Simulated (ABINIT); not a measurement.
Crystal: YSb.

```
Sb Y
1.0
     0.00000    3.09500    3.09500
     3.09500    0.00000    3.09500
     3.09500    3.09500    0.00000
Sb Y
1 1
Direct
  0.00000 0.00000 0.00000
  0.50000 0.50000 0.50000
```

| Item | Value |
| --- | --- |
| Program | ABINIT 10.8.3 (patched build) |
| Task | single point |
| Functional | PBE |
| Potentials or basis | JTH PAW PBE v2.0 |
| Cutoff | 435 eV |
| k mesh | 8 × 8 × 8 |
| Occupations | fermi-dirac, width 0.05 eV |
| Spin | no spin polarisation |

On this cell: pressure 0.3 GPa; largest force zero by symmetry; band gap on the k mesh none (metal or under the smearing width).

The same run follows on a disturbed copy (atoms moved at random, drawn with an rms of 0.05 Å):

```
Sb Y
1.0
     0.00000    3.09500    3.09500
     3.09500    0.00000    3.09500
     3.09500    3.09500    0.00000
Sb Y
1 1
Direct
  0.99456 0.00094 0.99519
  0.50423 0.49907 0.50558
```

Question: What changes?

Answer: The energy (extrapolated to zero smearing) moves by +6.4 meV/atom; pressure 0.5 GPa; largest force 0.354 eV/Å; band gap on the k mesh none (metal or under the smearing width).

Forces on the atoms (eV/Å):
```
Sb   0.129  0.308  0.118
Y   -0.129 -0.308 -0.118
```

Stress tensor (GPa, compression positive):
```
 0.38 -0.05 -0.02
-0.05  0.62 -0.05
-0.02 -0.05  0.37
```

Run times: of two timed runs behind this (PBE single point; inputs of 2 atoms), the shorter took 21 s of wall time and the longer 2.8 min, on one thread of Arm Neoverse V1. Launch command: `abinit run.abi > log 2>&1`. The hosts were shared with other jobs.
